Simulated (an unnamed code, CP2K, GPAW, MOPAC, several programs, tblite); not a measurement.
SrCd2P2 (P-3m1) from semi-empirical methods to plane-wave DFT

SrCd2P2 (P-3m1) from a database structure, relaxed with r2SCAN in the unnamed code, was computed with several methods. It is trigonal, P-3m1 (No. 164); conventional cell a = 4.356 Å, c = 7.300 Å, 23.99 Å³ an atom. Sr has 6 P at 3.13 Å; Cd has 4 P at 2.64–2.78 Å; P has 4 Cd at 2.64–2.78 Å and 3 Sr at 3.13 Å. Calculated for a static, non-magnetic cell.

```
CELL_PARAMETERS angstrom
4.35626 0.00000 0.00000
-2.17813 3.77264 0.00000
0.00000 0.00000 7.30000
ATOMIC_POSITIONS crystal
Sr 0.00000 0.00000 0.00000
Cd 0.33333 0.66667 0.63484
Cd 0.66667 0.33333 0.36516
P 0.66667 0.33333 0.74559
P 0.33333 0.66667 0.25441
```

Gaps and times are for a single point on this cell; volume and bulk modulus come from each method's own relaxation or energy curve at fixed shape, which is too stiff where a cell has free coordinates or axes. Times are rough, from shared hosts (Arm Neoverse V1), and each method has its own mesh and cell size. A double dagger marks a value from a curve with shape and coordinates held. GFN1-xTB (tblite) and PM6 (MOPAC) and PM7 (MOPAC): levels, charges or heat of formation failed a check of plausibility, so no values are given. A star marks a curve whose lowest point is an end point. PM6 (MOPAC), PM7 (MOPAC), GFN1-xTB (tblite), GFN2-xTB (tblite) treat a cluster of cells at its zone centre, which samples few k points: where these miss a band edge, the gap comes out too large for that reason alone. Gaps from k meshes are read at a limited set of points (mesh, symmetry points, PBE's band edges), so each method's own least gap may be somewhat smaller. xTB and the PM methods were fitted mostly to molecules, and can miss a solid's gap by electronvolts. Minimal bases can be far off for gaps. GLLB-SC's gap includes the derivative discontinuity. d marks a direct gap, i an indirect one (no mark: not told apart), a dash a value that wasn't computed or didn't pass its checks.

```csv
method,kind,gap (eV),own volume (Å³/atom),bulk modulus (GPa),atoms computed,processor time
"light PBE (260 eV, its own mesh)",light plane-wave,0.82 d,–,–,5,2.4 s
GFN1-xTB (tblite),tight binding,–,–,–,90,–
PM6 (MOPAC),semi-empirical,–,–,–,90,–
PM7 (MOPAC),semi-empirical,–,–,–,90,–
GFN2-xTB (tblite),tight binding,0.53,–,–,90,–
PBE/SZV (CP2K),small basis,0.62 d,26.66*‡,–,5,–
PBE,semilocal,0.76 d,24.32,57‡,5,19 s
PBE/DZVP (CP2K),small basis,0.74 d,24.67‡,56‡,5,–
r2SCAN,semilocal,1.22 d,23.99,63‡,5,44 s
GLLB-SC (GPAW),model potential,1.68,–,–,5,–
```

Against r2SCAN (1.22 eV) the nearest gap at the points sampled is that of light PBE (260 eV, its own mesh) (-0.41 eV) and the farthest that of GFN2-xTB (tblite) (-0.69 eV). r2SCAN is only a yardstick of convenience: semilocal gaps usually lie below measured ones, which GLLB-SC and hybrids aim to mend.

Volumes against r2SCAN's: PBE +1.3 %.

The runs are scalar-relativistic, without spin-orbit coupling.
